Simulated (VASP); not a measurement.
# ScS: phonons with BEEF-vdW

ScS:

```
Sc S
1.0
     0.00000    2.58300    2.58300
     2.58300    0.00000    2.58300
     2.58300    2.58300    0.00000
Sc S
1 1
Direct
  0.50000 0.50000 0.50000
  0.00000 0.00000 0.00000
```

```yaml
Program: VASP 6.6.1
Task: phonons
Functional: BEEF-vdW
Potentials_or_basis: VASP PAW PBE potentials, release 64 (Sc_sv, S)
Cutoff: 600 eV
k_mesh: 7 × 7 × 7
Occupations: gaussian, width 0.05 eV
Spin: no spin polarisation
Further_INCAR_settings: ALGO = Normal; EDIFF = 1e-08; IBRION = 6; POTIM = 0.015; NSW = 1
```

- Relaxed volume: 17.90 Å³/atom
- Relaxed cell: a = 3.700 Å, b = 3.700 Å, c = 3.700 Å, α = 60.00°, β = 60.00°, γ = 60.00°
- Space group after relaxing (to 0.05 Å): Fm-3m (No. 225)
- Highest phonon frequency at Γ, LO-TO splitting left out: 296 cm⁻¹

Step by step:
```csv
step,energy change (eV),largest force (eV/Å),pressure (GPa),volume (Å³)
1,0.0000,0.0000,3.94,34.47
2,-0.0107,0.0000,-2.01,36.62
3,-0.0159,0.0000,0.00,35.81
```

Final structure:
```
CELL_PARAMETERS angstrom
0.00000 2.61609 2.61609
2.61609 0.00000 2.61609
2.61609 2.61609 0.00000
ATOMIC_POSITIONS crystal
Sc 0.50000 0.50000 0.50000
S 0.00000 0.00000 0.00000
```

Phonon frequencies in cm⁻¹ (negative: imaginary):
```
              q point        frequencies
(0.000, 0.000, 0.000)  0 0 0 296 296 296
```

Wall time 4.4 min on 1 thread of Intel(R) Xeon(R) 6975P-C (Granite Rapids), on a shared host, peak memory 0.37 GiB.

Caveat: the PAW data sets were made with another functional, which shifts forces and pressure a little.
